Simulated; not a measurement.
NbAs$_{2}$: how the energy converges with the cutoff

NbAs$_{2}$, C2/m, a = 9.368 Å, b = 3.396 Å, c = 7.799 Å, β = 119.4°. The structure is a COD entry; whether it is the stable form wasn't checked. The program: r2SCAN, PAW, cutoff varied, Γ-centred 12×12×6 mesh on 6 atoms, Gaussian smearing 0.10 eV; no spin polarisation. Single points at one geometry, the cutoff alone changed; ΔE is the energy at zero smearing over the run at 850 eV. The runs up to 460 eV lie under the cutoff recommended for these PAW datasets.

```tsv
cutoff (eV)	ΔE (meV/atom)
150	19725.24
200	4121.45
250	641.78
300	64.96
350	8.47
380	4.82
460	2.42
500	1.72
520	1.45
600	0.74
700	?
```

Problem. Assume ΔE falls exponentially with the cutoff, fit y = ln ΔE against x, the cutoff in eV, to the other rows, and predict the missing value.

Solution. y = 9.890, 8.324, 6.464, 4.174, 2.137, 1.573, 0.884, 0.542, 0.372, -0.301. Means x = 371.0, y = 3.4059; Σ(Δx)² = 197490, ΣΔxΔy = -4583; the slope is their ratio. y = 12.02 − 0.02321 x, a factor of ten per 99 eV. At 700 eV this gives ΔE = 0.01 meV/atom. The run gave 0.31, a ratio of 0.03. Between neighbouring rows the decay runs from a factor of ten per 50 eV to one per 274 eV, so one exponential is only a rough guide.

Cost: 12 of the runs behind this (r2SCAN single point; inputs of 6 atoms) took 70 s to 8.8 min of wall time each (median 3.1 min), on one thread of Intel Xeon at 2.5 GHz (Skylake/Cascade Lake). Launch command: `dft run input.yaml --threads 1 --pin off --max-ram 2560MiB --backend cpu --events-out ev --progress --plain --runs-dir out`. The hosts were shared with other jobs. The program was a development build.
